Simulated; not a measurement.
## VAu4

The computed numbers are results of PBE, scalar-relativistic (collinear spin) in a plane-wave PAW code at 420 eV, Γ-centred 8×8×4 mesh, 0.05 eV Gaussian smearing; PAW files: the program's generated set soft_2.

```xyz
10
Lattice="0.0000 6.5265 0.0000 6.5265 0.0000 0.0000 6.5265 6.5265 -4.0504" Properties=species:S:1:pos:R:3 pbc="T T T"
Au    1.3366    2.5809    0.0000
Au    8.4532    7.2089   -2.0252
Au    5.8441    8.4532   -2.0252
Au    3.9456    1.3366    0.0000
V     0.0000    6.5265    0.0000
Au    4.5999    5.8441   -2.0252
Au    5.1899    3.9456    0.0000
Au    2.5809    5.1899    0.0000
Au    7.2089    4.5999   -2.0252
V     3.2633    9.7898   -2.0252
```

The chain of runs began from a structure of the Materials Project database, expanded in volume; all values here are this work's own. Such entries can be computed or ordered models and not known phases.

Magnetic state: antiferromagnetic, site spin moments V 2.21, -2.21 μB.

The run above is the reference. The same cell was run again with other input settings; several of them aren't fit for production, so the rows show the settings' effect and aren't properties of the material.

| keys changed | outcome | ΔE (meV/atom) | P (GPa) | gap on the mesh (eV) | cell moment (μB) | largest force component (eV/Å) | SCF iterations | rough core-seconds | new warnings |
| --- | --- | --- | --- | --- | --- | --- | --- | --- | --- |
| none (reference) | converged | 0.0 | 0.0 | metal | 0.00 | 0.005 | – | – | – |
| kpoints.mp_grid.grid: [8, 8, 4] → [6, 6, 3]; crystal.symmetry: {"detect": false}; hamiltonian.pseudopotentials: {"kind": "nc", "accuracy": "standard"} | converged | – | -2.8 | metal | 0.00 | 0.138 | 17 | 290 | cutoff below recommended |
| scf.mixing.preconditioner: "resta" | converged | 0.0 | 0.0 | metal | 0.00 | 0.005 | 19 | 200 | anti translation declined |

ΔE is the energy with the smearing extrapolated to zero. It is left out where the change alters the Hamiltonian or the spin treatment. The varied runs start from atomic densities (corrected by the program's trained start where that serves), with the default search for lower states unless a row changes it, while the reference went on from a saved state, so a magnet may end in another state whatever the setting.

Task: What happens with these changes: scf.occupations.width: 0.05 → null; scf.occupations.method: "gaussian" → "tetrahedron_uncorrected"?

Result: outcome converged, ΔE (meV/atom) 1.9, P (GPa) 0.0, gap on the mesh (eV) metal, cell moment (μB) 0.00, largest force component (eV/Å) 0.003, SCF iterations 23, rough core-seconds 220, new warnings anti translation declined; band table not solved further.

Task: What happens with these changes: basis.ecutrho_ratio: 4 → 12; total_charge: -1; scf.convergence.dr2_threshold: 1e-11?

Result: outcome converged, P (GPa) 1.2, gap on the mesh (eV) metal, cell moment (μB) 0.00, largest force component (eV/Å) 0.018, SCF iterations 19, rough core-seconds 250.

Other pseudopotential files need their own cutoff; where it is too low, pressure and moments show the cutoff and not the files.

1 further run (cut off, refused for memory, with changed atoms or starts, or in doubt) is left out.

Of the reference: These numbers lack spin–orbit coupling. The run wasn't fully tested for a lower electronic state. Site moments are of spin, integrated over atomic spheres.

Hardware for the timed runs behind this: 4 threads of Arm Neoverse V2. The hosts were shared with other jobs. The program was a development build.
